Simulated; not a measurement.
Crystal: TiAu.

```xyz
4
Lattice="3.3223 0.0000 0.0000 0.0000 3.3223 0.0000 0.0000 0.0000 6.1029" Properties=species:S:1:pos:R:3 pbc="T T T"
Au    1.6611    0.0000    3.9038
Au    0.0000    1.6611    2.1992
Ti    1.6611    0.0000    0.8270
Ti    0.0000    1.6611    5.2760
```

Measurements of this composition are mostly on another form, of space group No. 51.

| Property | Result |
| --- | --- |
| Program | unnamed code |
| Task | single point |
| Functional | PBEsol |
| Potentials or basis | built-in PAW |
| Cutoff | 420 eV (not typed: the program's choice for these potentials) |
| k mesh | 8 × 8 × 5 |
| Occupations | fermi-dirac, width 0.05 eV |
| Spin | no spin polarisation |

On this cell: pressure -3.7 GPa; largest force 0.020 eV/Å; band gap on the k mesh none (metal or under the smearing width).

The same run follows on a disturbed copy (atoms moved at random, drawn with an rms of 0.05 Å):

```
Au Ti
1.0
     3.32226    0.00000    0.00000
     0.00000    3.32226    0.00000
     0.00000    0.00000    6.10292
Au Ti
2 2
Direct
  0.50708 0.99446 0.64533
  0.00485 0.49349 0.36454
  0.50359 0.00047 0.13615
  0.00738 0.49366 0.87126
```

Question: What changes?

Answer: The energy (extrapolated to zero smearing) moves by +1.8 meV/atom; pressure -3.9 GPa; largest force 0.347 eV/Å; band gap on the k mesh none (metal or under the smearing width).

Forces on the atoms (eV/Å):
```
Au  -0.016 -0.004 -0.056
Au   0.002  0.092 -0.017
Ti   0.067 -0.178  0.291
Ti  -0.053  0.089 -0.217
```

Stress tensor (GPa, compression positive):
```
-3.69  0.00  0.02
 0.00 -3.69  0.02
 0.02  0.02 -4.19
```

Caveats: the PAW data sets come from PBE, with cores solved anew for the run's functional, which leaves a small shift of forces and pressure.

Timing: of two timed runs behind this (PBEsol single point; inputs of 4 atoms), the shorter took 3.8 s of wall time and the longer 17 s, on one thread of Intel Xeon at 2.3 GHz. Launch command: `dft run input.yaml --threads 1 --pin off --max-ram 3584MiB --backend cpu --events-out ev --progress --plain --runs-dir out`. The hosts were shared, so the times are rough. The program was a development build.
